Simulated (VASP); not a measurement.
# Settings for Os: spin susceptibility from a Zeeman field

Os, P6_3/mmc (no. 194), 2 atoms in the cell. PBE, Zeeman field on the spins; PAW potentials Os (PBE set). VASP 6.6.1.

Wanted: spin response within 6 %; stoner enhancement within 4 %.

POSCAR:
```
Os
1.0
    2.7341000000      0.0000000000      0.0000000000
   -1.3670500000      2.3678000565      0.0000000000
    0.0000000000      0.0000000000      4.3197000000
Os
2
Direct
    0.6666666667      0.3333333333      0.7500000000
    0.3333333333      0.6666666667      0.2500000000
```

The series start from Electronic algorithm: Normal; Cutoff (eV): 430; Field BEXT (eV): 0.01; SCF threshold (eV): 1e-7; Smearing: MP 0.1; k-point spacing (1/Å): 0.13. Each series keeps the choices made before it, and each single choice may use up half of a tolerance. Times cover all steps of a run.

## Electronic algorithm

| Electronic algorithm | Spin response (muB per atom per eV) | Stoner enhancement | Time (s) |
|---|---|---|---|
| Normal | 1.043 | 1.352 | 177 |
| Fast | 1.043 | 1.352 | 194 |

Chosen: Normal; no other choice that stays within half of the tolerance saves 30 % of the time.

## Cutoff (eV)

| Cutoff (eV) | Spin response (muB per atom per eV) | Stoner enhancement | Time (s) |
|---|---|---|---|
| 300 | 1.044 | 1.352 | 118 |
| 360 | 1.044 | 1.352 | 168 |
| 430 | 1.043 | 1.352 | 177 |
| 520 | 1.042 | 1.351 | 206 |
| 600 (reference) | 1.042 | 1.352 | 246 |

Chosen: 300, the loosest value from which every tighter one stays within half of the tolerance.

## Field BEXT (eV)

| Field BEXT (eV) | Spin response (muB per atom per eV) | Stoner enhancement | Time (s) |
|---|---|---|---|
| 0.05 | 0.9943 | 1.313 | 138 |
| 0.02 | 1.038 | 1.347 | 113 |
| 0.01 | 1.044 | 1.352 | 118 |
| 0.005 (reference) | 1.046 | 1.353 | 122 |

Chosen: 0.02.

## SCF threshold (eV)

| SCF threshold (eV) | Spin response (muB per atom per eV) | Stoner enhancement | Time (s) |
|---|---|---|---|
| 1e-5 | 1.027 | 1.333 | 81 |
| 1e-6 | 1.037 | 1.346 | 96 |
| 1e-7 | 1.038 | 1.347 | 113 |
| 1e-8 (reference) | 1.038 | 1.347 | 132 |

Chosen: 1e-5.

## Smearing

| Smearing | Spin response (muB per atom per eV) | Stoner enhancement | Time (s) |
|---|---|---|---|
| MP 0.2 | 0.8817 | 1.287 | 88 |
| MP 0.1 | 1.027 | 1.333 | 81 |
| Fermi-Dirac 0.026 | 1.005 | 1.322 | 78 |
| tetrahedron (reference) | 0.7425 | 1.242 | 99 |

Chosen: tetrahedron; the one before it in the list is off by more than half of the tolerance.

These runs use the 21 × 21 × 12 mesh, and narrower widths need denser meshes.

## k-point spacing (1/Å)

| k-point spacing (1/Å) | Spin response (muB per atom per eV) | Stoner enhancement |
|---|---|---|
| 0.25 | 0.761 | 1.248 |
| 0.18 | 0.7285 | 1.239 |
| 0.13 | 0.7425 | 1.242 |
| 0.1 | 0.7552 | 1.242 |
| 0.08 (reference) | 0.7504 | 1.241 |

Chosen: 0.25.

Also changed on the way: BEXT (eV): from 0.01 to 0.02.

## All choices together

| Input | Spin response (muB per atom per eV) | Stoner enhancement |
|---|---|---|
| mesh and threshold of an ordinary ground state (naive) | 0.7 | 1.2 |
| chosen settings | 0.761 | 1.248 |
| reference settings throughout | 0.753 | 1.247 |

The tolerance is met.

The naive input against the chosen one: 9 × 9 × 5 k points instead of 11 × 11 × 6; PREC left to the program instead of Accurate; ENCUT left to the program instead of 300; EDIFF 0.0001 instead of 1e-5; ISMEAR 1 instead of -5; SIGMA 0.2 instead of 0.1; BEXT 0.01 instead of 0.02.

## The input

INCAR.step1:
```
SYSTEM = Os
ALGO     = Normal         ! electronic algorithm
EDIFF    = 1E-5           ! SCF threshold, eV
ENCUT    = 300            ! plane-wave cutoff, eV
GGA      = PE             ! functional
ISMEAR   = -5             ! smearing method
ISPIN    = 2              ! spin polarisation
LASPH    = .TRUE.         ! aspherical terms in the spheres
LCHARG   = .TRUE.         ! write CHGCAR
LMAXMIX  = 4              ! l up to which the mixer works
LORBIT   = 11             ! projections on sites
LREAL    = .FALSE.        ! projectors in reciprocal space
LWAVE    = .FALSE.        ! write WAVECAR
MAGMOM   = 2*0            ! initial moments
NBANDS   = 16             ! bands
NELM     = 200            ! most SCF steps
PREC     = Accurate       ! precision mode
SIGMA    = 0.1            ! smearing width, eV
```

INCAR.step2, as INCAR.step1 but for:
```
- LCHARG = .TRUE.
+ BEXT = -0.02
+ ICHARG = 11
+ LCHARG = .FALSE.
```

INCAR.step3, as INCAR.step2 but for:
```
- BEXT = -0.02
+ BEXT = 0.02
```

INCAR.step4, as INCAR.step3 but for:
```
- BEXT = 0.02
- ICHARG = 11
+ BEXT = -0.02
+ ICHARG = 1
```

INCAR.step5, as INCAR.step4 but for:
```
- BEXT = -0.02
+ BEXT = 0.02
```

KPOINTS:
```
Automatic mesh
0
Gamma
  11 11 6
  0 0 0
```

Commands (each step's output is kept before the next begins):
```
cat potpaw_PBE.64/Os/POTCAR > POTCAR
cp INCAR.step1 INCAR
mpirun -np 4 vasp_std > vasp.out
cp INCAR.step2 INCAR
mpirun -np 4 vasp_std > vasp.out
cp INCAR.step3 INCAR
mpirun -np 4 vasp_std > vasp.out
cp INCAR.step4 INCAR
mpirun -np 4 vasp_std > vasp.out
cp INCAR.step5 INCAR
mpirun -np 4 vasp_std > vasp.out
```

Limits: Smearing was compared on the starting mesh, so part of its differences there is mesh error; spin-orbit coupling isn't included.

The chosen input took VASP 6.6.1 24 s on 4 cores (Intel Xeon Platinum 8375C @ 2.90GHz (Ice Lake)), a shared host.
